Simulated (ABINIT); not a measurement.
Wanted: the native input for an ABINIT 10.8.3 (patched build) run.

```
Task                        : relaxation of cell and atoms
Functional                  : LDA
Potentials or basis         : JTH PAW LDA v2.0
Cutoff                      : 544 eV
k mesh                      : 7 × 7 × 5
Occupations                 : fermi-dirac, width 0.05 eV
Spin                        : no spin polarisation
Cell freedom (optcell)      : 2
Cutoff smearing ecutsm (Ha) : 0.5
Optimiser (ionmov)          : 2
Force stop (Ha/bohr)        : 0.0002
Fine-grid cutoff            : 1088.46 eV
```

The system is AlGaP2.

```xyz
4
Lattice="3.8655 0.0000 0.0000 0.0000 3.8655 0.0000 0.0000 0.0000 5.4556" Properties=species:S:1:pos:R:3 pbc="T T T"
Ga    0.0000    0.0000    0.0000
P     1.9327    0.0000    4.0896
P     0.0000    1.9327    1.3660
Al    1.9327    1.9327    2.7278
```

The cell comes from a database or a generator and needn't be the stable form of this composition.

The input as run:

run.abi

```
# Pseudopotentials
pp_dirpath "./"
pseudos "Ga.LDA_PW-JTH.xml, P.LDA_PW-JTH.xml, Al.LDA_PW-JTH.xml"

# Structure
acell 3*1.0
rprim
     7.3047218594     0.0000000000     0.0000000000
     0.0000000000     7.3047218594     0.0000000000
     0.0000000000     0.0000000000    10.3096046043
ntypat 3
znucl 31 15 13
natom 4
typat 1 2 2 3
xred
     0.0000000000     0.0000000000     0.0000000000
     0.5000000000     0.0000000000     0.7496088000
     0.0000000000     0.5000000000     0.2503912000
     0.5000000000     0.5000000000     0.5000000000
chkprim 0
chksymtnons 0
tolsym 1.0e-6

# Plane-wave basis
ecut 20.0
pawecutdg 40.0

# k points
kptopt 1
ngkpt 7 7 5
nshiftk 1
shiftk 0.0 0.0 0.0

# Exchange and correlation
ixc 7

# Bands and occupations
nband 17
occopt 3
tsmear 0.05 eV

# SCF cycle
nstep 100
tolvrs 1.0e-9

# Output
iomode 3
prtwf 0
prtden 0
prteig 0
prtebands 0
enunit 1

# Relaxation
ionmov 2
ntime 60
tolmxf 0.0002
optcell 2
dilatmx 1.08
ecutsm 0.5
```

Potentials or basis: JTH PAW LDA v2.0.

The run is started by

```sh
$ abinit run.abi > log 2>&1
```

It gave:

- Relaxed volume: 19.84 Å³/atom
- Relaxed cell: a = 3.831 Å, b = 3.831 Å, c = 5.408 Å, α = 90.00°, β = 90.00°, γ = 90.00°
- Space group after relaxing (to 0.05 Å): P-4m2 (No. 115)
- Energy gained by relaxing: 4.2 meV/atom
- Ionic steps: 6
- Pressure after relaxing: 0.0 GPa
- Largest force after relaxing: 0.005 eV/Å
- Band gap on the k mesh: 1.45 eV, indirect (least direct gap 1.49 eV)
- Valence electrons inside the program's atomic spheres: Ga 11.12; P 1.61; Al 0.80

Caveat: an odd mesh through Γ misses points on the zone boundary, where band edges often lie.

Wall time 2.2 min on 1 thread of Intel(R) Xeon(R) 6975P-C (Granite Rapids), on a shared host, peak memory 0.14 GiB.
